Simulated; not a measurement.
## Te$_{16}$Mo$_{8}$C: course of a relaxation

The calculation used DFT PBE+D3(BJ), scalar-relativistic, plane waves, PAW. Settings: 420 eV cutoff, 3×3×2 k-mesh, shifted by half a step, Gaussian smearing of 0.01 eV, collinear spin.

What was changed: C interstitial, charge +1, atoms relaxed at the host's cell.

Spin-orbit coupling is left out, which matters for the bands and energies of heavy elements.

In a supercell of 25 atoms the defect feels its periodic images, and the cell reads as a metal on the mesh, so a level in the gap can't be told from a carrier in the bands.

Command:

```bash
dft run input.yaml --threads 4 --pin off --max-ram 10240MiB --backend cpu --events-out ev --progress --plain --runs-dir out
```

Input:

```yaml
crystal:
  lattice:
    - [6.9939444644, 0.0, 0.0]
    - [-3.4969722322, -6.0569335788, 0.0]
    - [0.0, 0.0, -13.7021602726]
  atoms:
    - { symbol: Te, position: [0.8415648178, 0.1607182786, 0.8804969806] }
    - { symbol: Te, position: [0.342243118, 0.160994204, 0.8830083758] }
    - { symbol: Te, position: [0.8410467078, 0.6600020012, 0.8829256667] }
    - { symbol: Te, position: [0.3407461579, 0.6616529861, 0.8835718035] }
    - { symbol: Te, position: [0.1566277254, 0.3284853918, 0.3859548221], spin: 0.143 }
    - { symbol: Te, position: [0.6649524563, 0.3355390165, 0.383551535] }
    - { symbol: Te, position: [0.1720617743, 0.8320260879, 0.3823789467], spin: 0.143 }
    - { symbol: Te, position: [0.6748080711, 0.8409278207, 0.3879014752], spin: 0.143 }
    - { symbol: Te, position: [0.1635349416, 0.3350096701, 0.1179674797] }
    - { symbol: Te, position: [0.6630796178, 0.3372776739, 0.1182919336] }
    - { symbol: Te, position: [0.1646878492, 0.8358200987, 0.119040437] }
    - { symbol: Te, position: [0.6651803994, 0.8365898262, 0.1179069116] }
    - { symbol: Te, position: [0.8503605768, 0.1529509399, 0.6201308717], spin: 0.143 }
    - { symbol: Te, position: [0.3416043372, 0.1539933078, 0.6148745197], spin: 0.143 }
    - { symbol: Te, position: [0.8442919504, 0.6644271609, 0.6182932835], spin: 0.143 }
    - { symbol: Te, position: [0.3410574306, 0.660981672, 0.616336668] }
    - { symbol: Mo, position: [0.8304060611, 0.1694658106, 0.2503203156] }
    - { symbol: Mo, position: [0.3296633889, 0.1694991605, 0.2523234921] }
    - { symbol: Mo, position: [0.8309399185, 0.6708014951, 0.2523159221] }
    - { symbol: Mo, position: [0.3318398964, 0.66836534, 0.2487577803] }
    - { symbol: Mo, position: [0.1805102905, 0.3297008227, 0.7497525987] }
    - { symbol: Mo, position: [0.6734830555, 0.3287018527, 0.749756849] }
    - { symbol: Mo, position: [0.1742136228, 0.8279751384, 0.7489248655] }
    - { symbol: Mo, position: [0.6725371401, 0.8219699259, 0.7495944966] }
    - { symbol: C, position: [-0.0389306456, 0.0484806315, 0.4952889052], spin: 0.143 }
  host:
    lattice:
      - [3.4969722322, 0.0, 0.0]
      - [-1.7484861161, 3.0284667894, 0.0]
      - [0.0, 0.0, 13.7021602726]
    atoms:
      - { symbol: Te, position: [0.3333333333, 0.6666666667, 0.1173720493] }
      - { symbol: Te, position: [0.6666666667, 0.3333333333, 0.6174163961] }
      - { symbol: Te, position: [0.6666666667, 0.3333333333, 0.8826279507] }
      - { symbol: Te, position: [0.3333333333, 0.6666666667, 0.3825836039] }
      - { symbol: Mo, position: [0.3333333333, 0.6666666667, 0.7500222247] }
      - { symbol: Mo, position: [0.6666666667, 0.3333333333, 0.2499777753] }
total_charge: 1
basis:
  ecutwfc: 420
  xc_grid: 2
kpoints:
  mp_grid: { grid: [3, 3, 2], shift: [0.0, 0.0, 0.5] }
hamiltonian:
  xc: pbe
  dispersion: d3bj
scf:
  occupations: { method: gaussian, width: 0.01 }
output:
  forces: true
  stress: false
  eigenvalues: true
  populations: true
  charged_corrections:
    defect_position: [0.0, 0.0, 0.5]
    epsilon: [[22.4667, 0.0, 0.0], [0.0, 22.4667, 0.0], [0.0, 0.0, 13.2018]]
  write_density: true
  write_potential: true
  elf: true
  volumetric_format: npy
magnetization:
  spin_polarized: true
relax:
  adjacent_minimum: "off"
  f_tol: 0.025
  max_steps: 45
```

F is the free energy.

At step 2 the energy rises: a step can overshoot before the optimiser corrects it.

Steps:

```csv
step,F − F(1) (eV),largest force component (eV/Å)
1,0.0000,0.400
2,0.2596,1.230
3,-0.0506,0.077
4,-0.0524,0.020
```

Relaxed structure:

```cif
data_structure
_symmetry_space_group_name_H-M 'P 1'
_symmetry_Int_Tables_number 1
_cell_length_a 6.9939
_cell_length_b 6.9939
_cell_length_c 13.7022
_cell_angle_alpha 90.000
_cell_angle_beta 90.000
_cell_angle_gamma 120.000
_cell_volume 580.45
loop_
_atom_site_label
_atom_site_type_symbol
_atom_site_fract_x
_atom_site_fract_y
_atom_site_fract_z
_atom_site_occupancy
Te1 Te 0.84126 0.16063 0.87954 1
Te2 Te 0.34186 0.16045 0.88265 1
Te3 Te 0.84143 0.66007 0.88263 1
Te4 Te 0.34089 0.66104 0.88298 1
Te5 Te 0.15857 0.32531 0.38608 1
Te6 Te 0.66614 0.33556 0.38495 1
Te7 Te 0.16770 0.83393 0.38565 1
Te8 Te 0.67632 0.84302 0.38617 1
Te9 Te 0.16573 0.33625 0.11944 1
Te10 Te 0.66441 0.33728 0.11841 1
Te11 Te 0.16574 0.83588 0.11875 1
Te12 Te 0.66534 0.83588 0.11939 1
Te13 Te 0.84749 0.15452 0.62034 1
Te14 Te 0.34085 0.15899 0.61538 1
Te15 Te 0.84289 0.66101 0.61537 1
Te16 Te 0.34113 0.66070 0.61555 1
Mo1 Mo 0.83025 0.17123 0.25078 1
Mo2 Mo 0.33236 0.16756 0.25321 1
Mo3 Mo 0.83404 0.66936 0.25321 1
Mo4 Mo 0.33107 0.67072 0.25101 1
Mo5 Mo 0.18123 0.32977 0.74894 1
Mo6 Mo 0.67235 0.32957 0.74884 1
Mo7 Mo 0.17451 0.82737 0.74831 1
Mo8 Mo 0.67212 0.82070 0.74889 1
C1 C 0.95683 0.04556 0.49321 1
```

The run converged. Time: 12 min on 4 threads of Arm Neoverse V2, with other jobs on the host, peak memory 3.5 GiB.